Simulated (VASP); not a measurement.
The system is SnSb.

```
Sb Sn
1.0
     0.00000    3.06500    3.06500
     3.06500    0.00000    3.06500
     3.06500    3.06500    0.00000
Sb Sn
1 1
Cartesian
  3.0650 3.0650 3.0650
  0.0000 0.0000 0.0000
```

Measurements of this composition are mostly on another form, of space group No. 166.

```yaml
Program: VASP 6.6.1
Task: single point
Functional: PBE
Potentials_or_basis: VASP PAW PBE potentials, release 64 (Sb, Sn_d)
Cutoff: 520 eV
k_mesh: 8 × 8 × 8
Occupations: fermi-dirac, width 0.05 eV
Spin: no spin polarisation
```

On this cell: pressure 1.6 GPa; largest force zero by symmetry; band gap on the k mesh none (metal or under the smearing width).

The same run follows on a disturbed copy (atoms moved at random, drawn with an rms of 0.05 Å):

```
Sb Sn
1.0
     0.00000    3.06500    3.06500
     3.06500    0.00000    3.06500
     3.06500    3.06500    0.00000
Sb Sn
1 1
Direct
  0.49984 0.50288 0.50096
  0.99172 0.00698 0.00747
```

Question: What changes?

Answer: The energy (extrapolated to zero smearing) moves by +0.6 meV/atom; pressure 1.6 GPa; largest force 0.073 eV/Å; band gap on the k mesh none (metal or under the smearing width).

Forces on the atoms (eV/Å):
```
Sb   0.067 -0.010 -0.025
Sn  -0.067  0.010  0.025
```

Stress tensor (GPa, compression positive):
```
1.63 0.00 0.00
0.00 1.54 0.00
0.00 0.00 1.55
```

Timing: of two timed runs behind this (PBE single point; inputs of 2 atoms), the shorter took 11 s of wall time and the longer 2 min, on one MPI rank of Intel Xeon Platinum 8488C (Sapphire Rapids). Launch command: `mpirun -np 1 vasp_std > vasp.out`. The hosts were shared with other jobs, which can slow a run.
